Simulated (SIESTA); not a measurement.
GaAs under changes of volume

One of the cells (19.890 Å³/atom); the others are scaled copies at fixed shape and fractional positions:

```
As Ga
1.0
     2.67506    0.00000    0.00000
     0.00000    5.26948    0.00000
     0.00000    0.00000    2.82210
As Ga
1 1
Direct
  0.00000 0.00000 0.00061
  0.00000 0.50000 0.64939
```

Measurements of this composition are mostly on another form, of space group No. 216.

* Program: SIESTA 5.4.2
* Functional: LDA
* Potentials or basis: PseudoDojo 0.4 standard (LDA files)
* Basis: DZP (energy shift 0.003 Ry; two zetas on semicore shells)
* Grid cutoff: 800 Ry
* Energy shift: 0.003 Ry
* k mesh: 10 × 5 × 9
* Occupations: fermi-dirac, width 0.05 eV
* Spin: no spin polarisation

```csv
volume (Å³/atom),energy over the lowest point (meV/atom),pressure (GPa),largest force (eV/Å)
18.697,0.00,-0.3,0.065
19.095,2.70,-1.8,0.073
19.493,8.90,-3.1,0.080
19.890,18.11,-4.3,0.086
20.288,29.97,-5.3,0.092
20.686,44.26,-6.2,0.097
21.084,?,?,?
```

**Question.** What does the run at 21.084 Å³/atom give?

**Answer.** Energy over the lowest point 60.68 meV/atom; pressure -7.0 GPa; largest force 0.101 eV/Å.

Worked out: A Birch-Murnaghan fit of order 3 (a polynomial in V^(-2/3)) to the other rows has its minimum at 18.61 Å³/atom, just outside them, with B0 = V·E''(V) = 76 GPa and B' = 4.9 at fixed shape and positions, which overstates the stiffness. It gives 60.59 meV/atom at 21.084 Å³/atom, against the run's 60.68, and -dE/dV = -7.0 GPa, against -7.0.

Energies are extrapolated to zero smearing.

Caveats: the basis of atomic orbitals isn't converged, which shifts pressures, moduli and gaps.

Time and hardware: 7 timed runs behind this (LDA single point; inputs of 2 atoms) took 85 s to 1.7 min of wall time each (median 88 s), on one thread of Arm Neoverse V1. Launch command of the longest: `siesta GaAs.fdf > GaAs.out 2>&1`. The hosts were shared, so the times are rough.
